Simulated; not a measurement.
## GdAl3Pd2: settings compared

Run with:

```bash
dft run input.yaml --threads 1 --pin off --max-ram 2560MiB --backend cpu --events-out ev --progress --plain --runs-dir out
```

The input file (plane waves):

```yaml
crystal:
  lattice:
    - [5.32879695, 0.0, 0.0]
    - [-2.66439847, 4.61487809, 0.0]
    - [0.0, 0.0, 4.14463083]
  atoms:
    - { symbol: Gd, position: [0.0, 0.0, 0.0], spin: 7.0 }
    - { symbol: Pd, position: [0.3333, 0.6667, 0.0] }
    - { symbol: Pd, position: [0.6666, 0.3333, 0.0] }
    - { symbol: Al, position: [0.5, 0.0, 0.5] }
    - { symbol: Al, position: [0.5, 0.5, 0.5] }
    - { symbol: Al, position: [0.0, 0.5, 0.5] }
kpoints:
  mp_grid: { grid: [4, 4, 4], shift: [0, 0, 0] }
magnetization:
  spin_polarized: true
scf:
  occupations: { method: fermi_dirac, width: 0.0345 }
hamiltonian:
  pseudopotentials: { kind: paw }
  xc: pbe
basis:
  ecutwfc: 420
output:
  forces: true
  stress: true
  eigenvalues: true
```

Origin of the cell: a database entry, scaled a little.

Output of this run (shortened):

```
SCF iter   1: F=—  HF=-24921.618158 eV  Δρ=1.87e-1  dr2=2.73e2  dr2_m=4.69e-2  M=6.608 μB ∫|m|=7.349 μB
SCF iter   2: F=—  HF=-24895.331458 eV  Δρ=2.46e-2  dr2=2.39e0  dr2_m=2.56e-2  M=6.846 μB ∫|m|=6.997 μB  defer=43
SCF iter   3: F=—  HF=-24895.022921 eV  Δρ=1.88e-2  dr2=1.21e0  dr2_m=2.96e-2  M=6.881 μB ∫|m|=7.006 μB  defer=68
SCF iter   4: F=—  HF=-24894.916826 eV  Δρ=9.99e-3  dr2=1.20e-1  dr2_m=2.05e-2  M=6.988 μB ∫|m|=7.068 μB  defer=79
SCF iter   5: F=—  HF=-24895.085279 eV  Δρ=8.61e-3  dr2=6.38e-2  dr2_m=2.21e-2  M=7.067 μB ∫|m|=7.128 μB  defer=79
[… 3 lines left out …]
SCF iter   9: F=—  HF=-24895.249225 eV  Δρ=5.76e-5  dr2=1.42e-5  dr2_m=9.02e-7  M=7.333 μB ∫|m|=7.347 μB  defer=74
SCF iter  10: F=—  HF=-24895.249215 eV  Δρ=3.12e-5  dr2=1.50e-6  dr2_m=3.13e-7  M=7.336 μB ∫|m|=7.351 μB  defer=74
SCF iter  11: F=—  HF=-24895.249216 eV  Δρ=1.37e-5  dr2=2.41e-7  dr2_m=4.29e-8  M=7.336 μB ∫|m|=7.351 μB  defer=74
SCF iter  12: F=—  HF=-24895.249217 eV  Δρ=2.46e-6  dr2=7.41e-9  dr2_m=1.74e-9  M=7.337 μB ∫|m|=7.351 μB  defer=74
SCF iter  13: F=-24895.249217 eV  HF=-24895.249217 eV  Δρ=4.11e-7  dr2=2.85e-10  dr2_m=5.41e-11  M=7.337 μB ∫|m|=7.351 μB
SCF 1 converged in 13 iterations: F = -24895.249217 eV  dr2 = 2.85e-10
SCF converged after 13 iterations
Magnetization: 7.3368 μB (35.1684 up, 27.8316 down)
Absolute magnetization: 7.3517 μB (∫|ρ↑−ρ↓|, with the PAW one-centre terms)
Spin contamination: 0.0422 ħ² per cell (⟨S²⟩ above its minimum at these occupations)
Per-site moments (μB) at R_I (Å): [(7.027602, 1.268964), (0.013955, 1.064566), (0.013955, 1.064566), (0.008469, 1.064567), (0.008469, 1.064566), (0.008469, 1.064566)]
Free energy (F): -24895.249217 eV
Harris-Foulkes:  -24895.249217 eV  (|F-HF|=3.06e-10)
Internal energy: -24895.230547 eV  (E = F + TS)
E sigma→0 (E₀):  -24895.239882 eV
Entropy (-TS):   -0.018670 eV (-3.112 meV/atom)
Fermi energy:    13.697598 eV
--- Per-component energies (eV) ---
  E_band       = -447.708071
  E_kinetic    = 1509.333923
  E_local      = -7709.984714  (includes V_loc(G=0)·N_el)
  E_nonlocal   = 749.309055
  E_hartree    = 3273.926883
  E_xc         = -696.165920
  E_vxc        = -771.495725  (∫ρ·V_xc dr)
  E_paw        = -15351.150191  (= ΣΔE_a)
  E_vpaw       = -772.725226  (= ΣTr[D̂ρ^β])
  E_aug_tail   = 0.000396  (compensation charges beyond the density's cutoff)
  E_ewald      = -6670.499979
  E_smearing   = -0.018670  (= −TS)
  Σ components = -24895.249217   (vs F -24895.249217, Δ=0.00e0)
[… 2 lines left out …]
  atom   2  Pd     0.001305    -0.001122    -0.000000
  atom   3  Pd     0.001305     0.001122     0.000000
  atom   4  Al     0.000215    -0.000000    -0.000000
  atom   5  Al    -0.000735     0.000548     0.000000
  atom   6  Al    -0.000735    -0.000548     0.000000
  max |Σ_I F_I| component: 1.13e-6 eV/Å
--- Stress (GPa, compression-positive) ---
        6.021858       0.000000      -0.000000
        0.000000       6.021962       0.000000
       -0.000000       0.000000       9.214814
  P = ⅓ Tr σ = 7.0862 GPa (70.862 kbar)
```

The same input was run again with these changes:

1. `hamiltonian.dispersion` default → d4
2. `scf.algorithm` default → direct_min; `scf.eigensolver.kind` default → davidson; `basis.precision` default → f64
3. `basis.ecutwfc` 420 → "500 eV"
4. `hamiltonian.xc` pbe → r2scan

```json
{"run": "base", "end": "converged", "SCF iterations": "13", "P (GPa)": "7.09", "max force component (eV/Å)": "0.001", "moment (μB)": "7.34", "ΔE(σ→0) (meV/atom)": "0"}
{"run": "1", "end": "converged", "SCF iterations": "13", "P (GPa)": "3.34", "max force component (eV/Å)": "0.001", "moment (μB)": "7.34", "ΔE(σ→0) (meV/atom)": "–"}
{"run": "2", "end": "converged", "SCF iterations": "10", "P (GPa)": "7.09", "max force component (eV/Å)": "0.001", "moment (μB)": "7.34", "ΔE(σ→0) (meV/atom)": "0.00"}
{"run": "3", "end": "converged", "SCF iterations": "13", "P (GPa)": "7.08", "max force component (eV/Å)": "0.001", "moment (μB)": "7.34", "ΔE(σ→0) (meV/atom)": "-1.11"}
{"run": "4", "end": "converged", "SCF iterations": "19", "P (GPa)": "5.07", "max force component (eV/Å)": "0.001", "moment (μB)": "7.54", "ΔE(σ→0) (meV/atom)": "–"}
```

Energies are compared only where functional, datasets, charge and starting cell are the same.

Caveats of the base run: f shells without a U or exact exchange are poorly placed; no spin-orbit coupling, though heavy elements are present; one start, so the magnetic state may not be the lowest; the k mesh is coarse if the cell is a metal.

Run 4: the cutoff lies below the datasets' advice.

The base run ran for 30 s on 1 thread of Intel(R) Xeon(R) Platinum 8259CL CPU @ 2.50GHz (Skylake/Cascade Lake), with other jobs on the host, peak memory 0.53 GiB, from the program's own first density.
